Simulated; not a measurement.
TiS:

```
CELL_PARAMETERS angstrom
3.26717 0.00000 0.00000
-1.63359 2.82945 0.00000
0.00000 0.00000 3.21706
ATOMIC_POSITIONS crystal
Ti 0.66667 0.33333 0.00000
S 0.00000 0.00000 0.50000
```

The cell comes from a database or a generator and needn't be the stable form of this composition.

Program: an electronic-structure code. Alike in all runs: no spin polarisation; cell as given; k mesh 9 × 9 × 8.

Problem. Order these runs on this cell by their pressure, lowest first.
A. level LDA+U; potentials or basis built-in PAW; U Ti d U = 5 eV; cutoff (eV) 420; smearing gaussian 0.1 eV; hubbard projectors all-electron-atomic; double counting fll (the default)
B. level PBE; potentials or basis built-in PAW; cutoff (eV) 420; smearing fermi-dirac 0.05 eV
C. level PBE+U; potentials or basis built-in PAW earlier set; U Ti d U = 5.3 eV; cutoff (eV) 910; smearing gaussian 0.01 eV; hubbard projectors atomic; double counting fll; points for each segment of the path 14
D. level RPBE+U; potentials or basis NC with PseudoDojo standard (PBE files); U Ti d U = 3.5 eV; cutoff (eV) 1155; smearing fermi-dirac 0.01 eV; hubbard projectors ortho-atomic; double counting fll (the default)

Solution. A (-3.0 GPa), B (0.2 GPa), C (1.8 GPa), D (8.2 GPa).

Caveats: U without spin polarisation on a metal has little footing (some runs); the potentials were made for another functional, which shifts forces and pressure (some runs); the PAW data sets come from PBE, with cores solved anew for the run's functional, which leaves a small shift of forces and pressure (some runs).

Wall times with 2 atoms in the input: PBE single point, 2.1 s; LDA+U single point, 3.9 s; RPBE+U single point, 9.3 s; PBE+U band structure, 16 s. They ran on one thread of Arm Neoverse V2 or Intel Xeon at 2.3 GHz. Launch command of the longest: `dft run input.yaml --threads 1 --pin off --max-ram 2560MiB --backend cpu --events-out ev --progress --plain --runs-dir out`. Each time covers all that its run computed. The hosts were shared, so the times are rough. The program was a development build.
